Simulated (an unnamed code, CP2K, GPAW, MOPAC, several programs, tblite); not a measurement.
**Many methods on one cell: NaAsF6 (R-3)**

NaAsF6 (R-3) from a database of computed structures, relaxed with r2SCAN in the unnamed code, was computed with several methods. The symmetry is R-3 (No. 148, trigonal); a = 5.154 Å, c = 14.151 Å in the conventional setting, 13.56 Å³ an atom. Around Na lie 6 F at 2.29 Å; around As lie 6 F at 1.74 Å; around F lie 1 As at 1.74 Å and 1 Na at 2.29 Å. No spin polarisation and no zero-point or thermal motion.

```cif
data_structure
_symmetry_space_group_name_H-M 'R-3:H'
_symmetry_Int_Tables_number 148
_cell_length_a 5.1541
_cell_length_b 5.1541
_cell_length_c 14.1510
_cell_angle_alpha 90.000
_cell_angle_beta 90.000
_cell_angle_gamma 120.000
_cell_volume 325.55
loop_
_atom_site_label
_atom_site_type_symbol
_atom_site_symmetry_multiplicity
_atom_site_Wyckoff_symbol
_atom_site_fract_x
_atom_site_fract_y
_atom_site_fract_z
_atom_site_occupancy
Na1 Na 3 b 0.33333 0.66667 0.16667 1
As1 As 3 a 0.00000 0.00000 0.00000 1
F1 F 18 f 0.94715 0.60284 0.26225 1
```

Gaps and times are for a single point on this cell; volume and bulk modulus come from each method's own relaxation or energy curve at fixed shape, which is too stiff where a cell has free coordinates or axes. Times are rough, from shared hosts (Arm Neoverse V2), and each method has its own mesh and cell size. A double dagger marks a value from a curve with shape and coordinates held. PM6 (MOPAC), PM7 (MOPAC), GFN1-xTB (tblite), GFN2-xTB (tblite) treat a cluster of cells at its zone centre, which samples few k points: where these miss a band edge, the gap comes out too large for that reason alone. Gaps from k meshes are read at a limited set of points (mesh, symmetry points, PBE's band edges), so each method's own least gap may be somewhat smaller. xTB and the PM methods were fitted mostly to molecules, and can miss a solid's gap by electronvolts. Minimal bases can be far off for gaps. GLLB-SC's gap includes the derivative discontinuity. d marks a direct gap, i an indirect one (no mark: not told apart), a dash a value that wasn't computed or didn't pass its checks.

```
                              method              kind  gap (eV)  own volume (Å³/atom)  bulk modulus (GPa)  atoms computed  processor time
light PBE (260 eV and a coarse mesh)  light plane-wave    5.69 i                     –                   –               8           1.4 s
                   GFN1-xTB (tblite)     tight binding      4.98                13.91‡                 49‡              96               –
                         PM6 (MOPAC)    semi-empirical     11.21                     –                   –              96               –
                         PM7 (MOPAC)    semi-empirical     11.83                13.12‡                101‡              96               –
                   GFN2-xTB (tblite)     tight binding      8.67                12.75‡                 58‡              96               –
                                 PBE         semilocal    5.81 i                 15.82                 77‡               8            10 s
                      PBE/SZV (CP2K)       small basis    4.55 i                     –                   –               8               –
                              r2SCAN         semilocal    6.68 i                 13.56                103‡               8            22 s
                     PBE/DZVP (CP2K)       small basis    5.55 i                14.74‡                 76‡               8               –
                      GLLB-SC (GPAW)   model potential      9.75                     –                   –               8               –
```

Against r2SCAN (6.68 eV) and with closed or daggered gaps left aside, the nearest gap at the points sampled is that of PBE (-0.87 eV) and the farthest that of PM7 (MOPAC) (+5.15 eV). r2SCAN is only a yardstick of convenience: semilocal gaps usually lie below measured ones, which GLLB-SC and hybrids aim to mend.

Volumes against r2SCAN's: PBE +16.6 %.

Spin-orbit coupling is left out.
